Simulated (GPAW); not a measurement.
Mn3AgN:

```xyz
5
Lattice="4.0195 0.0000 0.0000 0.0000 4.0195 0.0000 0.0000 0.0000 4.0195" Properties=species:S:1:pos:R:3 pbc="T T T"
Ag    0.0000    0.0000    0.0000
Mn    2.0097    2.0097    0.0000
Mn    2.0097    0.0000    2.0097
Mn    0.0000    2.0097    2.0097
N     2.0097    2.0097    2.0097
```

Base run:

| Property | Result |
| --- | --- |
| Program | GPAW 26.7.0 |
| Functional | LDA |
| Potentials or basis | the program's PAW data sets (release 1.2.1) made for this functional |
| Cutoff | 800 eV |
| Basis | pw |
| k mesh | 5 × 5 × 5 |
| Occupations | fermi-dirac, width 0.05 eV |
| Spin | collinear spin, ferromagnetic start |
| Starting moments | [0.0, 4.0, 4.0, 4.0, 0.0] μB |

Its results: pressure -17.9 GPa; net moment 9.33 μB per cell; site moments Ag +0.06; Mn +2.99; N -0.04 μB.

Q: The run is repeated on the same cell with these changes: functional from LDA to RPBE. What comes out?

A: Pressure 3.7 GPa; net moment 10.01 μB per cell; site moments Ag +0.05; Mn +3.25; N -0.04 μB.

RPBE binds less tightly than LDA, so the same cell stands under more pressure.

Caveats: only a ferromagnetic start was run, and an antiferromagnetic order may lie lower in energy.

Wall-clock times with 5 atoms in the input: LDA band structure, 10 min; RPBE band structure, 11 min. They ran on one thread of Arm Neoverse V1. The times give a sense of scale, and aren't a controlled comparison. The hosts were shared, so the times are rough.
